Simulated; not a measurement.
# BaO2: convergence with k mesh

Crystal: BaO2.

```
CELL_PARAMETERS angstrom
-1.90080 1.90080 3.38930
1.90080 -1.90080 3.38930
1.90080 1.90080 -3.38930
ATOMIC_POSITIONS crystal
Ba 0.00000 0.00000 0.00000
O 0.60930 0.60930 0.00000
O 0.39070 0.39070 0.00000
```

```yaml
Program: an electronic-structure code
Task: convergence study
Functional: PBE0
Potentials_or_basis: JTH PAW
Cutoff: "1380 eV (not typed: the program's choice for these potentials)"
k_mesh: 3 × 3 × 3
Occupations: gaussian, width 0.05 eV
Spin: no spin polarisation
```

These are the settings of the first run; the series varies k mesh, with any setting tied to it.

Hardware: 2 threads of Arm Neoverse V2, on a shared host.

```
   k mesh  energy less the tightest run, at zero smearing (meV/atom)  pressure (GPa)  largest force (eV/Å)  gap on the mesh (eV)  SCF cycles  CPU time (s)  peak memory (GiB)
3 × 3 × 3                                                      -0.85            1.33                 0.683                 4.913          13            49               0.94
4 × 4 × 4                                                       0.17            1.37                 0.680                 4.509          14           110                4.4
5 × 5 × 5                                                      -0.01            1.36                 0.681                 4.654          13           260                5.1
6 × 6 × 6                                                       0.00            1.36                 0.681                 4.509          13           830                4.1
7 × 7 × 7                                      timed out after 760 s               -                     -                     -           -             -                  -
```

Against the tightest run, the energy stays within 1 meV/atom from 3 × 3 × 3 on; the pressure stays within 0.1 GPa from 3 × 3 × 3 on; the largest force stays within 0.005 eV/Å from 3 × 3 × 3 on. Not settled before the last step: the gap on the mesh (to 0.01 eV). Meshes of other sizes hit other points, so gaps and Fermi surfaces needn't settle smoothly. The tightest run that finished is the yardstick and may itself not be fully converged.

Caveat, for the tightest run too: this barium file gives pressures and gaps apart from those of other sets; spin-orbit coupling is left out, which moves the levels of the heavy elements; the thresholds are loose for stress.
